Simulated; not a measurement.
Runs of the program on GaAs. The structure is hexagonal, space group P6_3mc (No. 186). The conventional cell has a = 3.994 Å, b = 3.994 Å, c = 6.586 Å, α = 90.00°, β = 90.00°, γ = 120.00°. As (site symmetry 3m) is surrounded by 4 Ga at 2.45 to 2.46 Å. Ga (site symmetry 3m) is surrounded by 4 As at 2.45 to 2.46 Å. Measurements of this composition are mostly on another form, of space group No. 216.

```csv
task,level,spin,cell,k mesh,smearing,atoms under strain,points for each segment of the path,gap on the mesh (eV),pressure (GPa),relaxed volume (Å³/atom),largest force (eV/Å)
relaxation of cell and atoms,PBEsol+D3(BJ),off,relaxed,8 × 8 × 4,fermi-dirac 0.05 eV,-,-,0.66,0.0,(a),-
elastic constants,PBEsol,off,as given,6 × 6 × 3,fixed,clamped,-,0.40,-0.3,-,0.01
band structure,PBEsol,off,as given,8 × 8 × 4,fermi-dirac 0.05 eV,-,14,0.40,-0.3,-,0.01
band structure,LDA,"SOC, no magnetisation",as given,6 × 6 × 3,fermi-dirac 0.05 eV,-,14,(c),-2.3,-,0.01
relaxation of cell and atoms,RPBE+D3(BJ),off,relaxed,8 × 8 × 4,fermi-dirac 0.05 eV,-,-,0.99,0.0,20.72,-
relaxation of cell and atoms,revPBE,off,relaxed,8 × 8 × 4,fermi-dirac 0.05 eV,-,-,-,0.0,24.23,-
relaxation of cell and atoms,revPBE+D3(BJ),off,relaxed,8 × 8 × 4,fermi-dirac 0.05 eV,-,-,0.62,0.0,(d),-
single point,PBE,off,as given,8 × 8 × 4,gaussian 0.017 eV,-,-,(b),2.7,-,0.01
```

Alike in all rows: potentials or basis built-in PAW; cutoff (eV) 420.

**Question.** Estimate the missing entries.

**Answer.** (a) 21.96; (b) 0.47; (c) 0.13; (d) 22.54.

Caveats: the PAW data sets come from PBE, with cores solved anew for the run's functional, which leaves a small shift of forces and pressure (some runs); the plane-wave basis is chosen anew once the cell has moved, so the energies of steps on either side of that aren't comparable (some runs); odd divisions of the mesh miss points on the zone boundary, where band edges often lie, so the gap on the mesh can be too wide (some runs).

A k mesh can miss the band edges, and rows without SOC leave out spin-orbit coupling on As, Ga.

Run times: 8 timed runs behind this (inputs of 4 atoms) took 8.6 s to 2.2 min of wall time each (median 45 s), on 2 threads of Intel Xeon at 2.5 GHz (Skylake/Cascade Lake). Among them: PBE single point, 8.6 s; PBEsol band structure, 22 s; revPBE cell relaxation, 45 s; PBEsol elastic-constant run, 46 s; RPBE+D3(BJ) cell relaxation, 84 s; LDA band structure with spin-orbit coupling, 2.2 min. Launch command: `dft run input.yaml --threads 2 --pin off --max-ram 5632MiB --backend cpu --events-out ev --progress --plain --runs-dir out`. The times give a sense of scale, and aren't a controlled comparison. The hosts were shared with other jobs. The program was a development build.
